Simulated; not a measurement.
## ThB6 in the CaB6-type structure

**The experiment.** The Crystallography Open Database holds a cell as deposited of cubic ThB6 (space group Pm-3m), temperature not stated (1996, doi:10.1016/0925-8388(95)01993-6): a = 4.093 Å, 9.80 Å³/atom.

Method: PBE, scalar-relativistic; no spin polarisation; PAW, 420 eV, Γ-centred 8×8×8 mesh, 0.05 eV Gaussian smearing. The datasets are the program's generated set soft_2.

```cif
data_structure
_symmetry_space_group_name_H-M 'P 1'
_symmetry_Int_Tables_number 1
_cell_length_a 4.1092
_cell_length_b 4.1092
_cell_length_c 4.1092
_cell_angle_alpha 90.000
_cell_angle_beta 90.000
_cell_angle_gamma 90.000
_cell_volume 69.39
loop_
_atom_site_label
_atom_site_type_symbol
_atom_site_fract_x
_atom_site_fract_y
_atom_site_fract_z
_atom_site_occupancy
Th1 Th 0.00000 0.00000 0.00000 1
B1 B 0.19745 0.50000 0.50000 1
B2 B 0.80255 0.50000 0.50000 1
B3 B 0.50000 0.50000 0.19745 1
B4 B 0.50000 0.50000 0.80255 1
B5 B 0.50000 0.19745 0.50000 1
B6 B 0.50000 0.80255 0.50000 1
```

The start was a prototype's sites filled with these elements; the Crystallography Open Database holds the compound in this structure.

The geometry was relaxed with PBE and stays fixed; the gap of the first row includes a band path, the others are on their meshes. A negative pressure means that the level wants a smaller cell.

```json
{"level": "PBE", "k-mesh": "8×8×8", "gap (eV)": "metal", "P (GPa)": "0.0", "f electrons (Löwdin)": "0.84", "rough cost (core-min)": "–"}
{"level": "r²SCAN", "k-mesh": "8×8×8, 500 eV", "gap (eV)": "metal", "P (GPa)": "-0.2", "f electrons (Löwdin)": "0.81", "rough cost (core-min)": "0.19"}
{"level": "LDA", "k-mesh": "8×8×8", "gap (eV)": "metal", "P (GPa)": "-7.8", "f electrons (Löwdin)": "0.85", "rough cost (core-min)": "0.08"}
```

(1) And under PBEsol (8×8×8): gap, pressure?

(2) What do the gap and the pressure become under PBE with spin–orbit coupling (8×8×8)?

Answers:

(1) Gap zero (metallic), pressure -3.5 GPa; cost about 5 core-seconds.

(2) Gap zero (metallic), pressure 0.0 GPa; cost roughly 50 core-seconds.

**Reading the ladder.**

To first order a pressure P at this geometry moves the equilibrium volume by ΔV/V ≈ P/B0, with B0 = 197 GPa from PBE's equation of state: PBEsol −3.51/197.2 = −1.8 %, about 9.7 Å³/atom; LDA −7.83/197.2 = −4.0 %, about 9.5 Å³/atom (from 9.91). These are estimates, not relaxations.

The database's cell has 9.80 Å³/atom; among these estimates PBEsol comes closest.

The pressures rise from LDA over PBEsol to PBE. The gradient terms favour an uneven density and so weaken the binding; PBEsol's are smaller than PBE's, and LDA has none.

**Comparison.** The computed cell (4.109 Å, 9.91 Å³/atom) differs from the database's by +1.2 % in volume, about +0.4 % in length. PBE usually overestimates volumes by a few per cent.

Pressures are a third of the stress tensor's trace; costs are rough, on shared cores (Arm Neoverse V1).
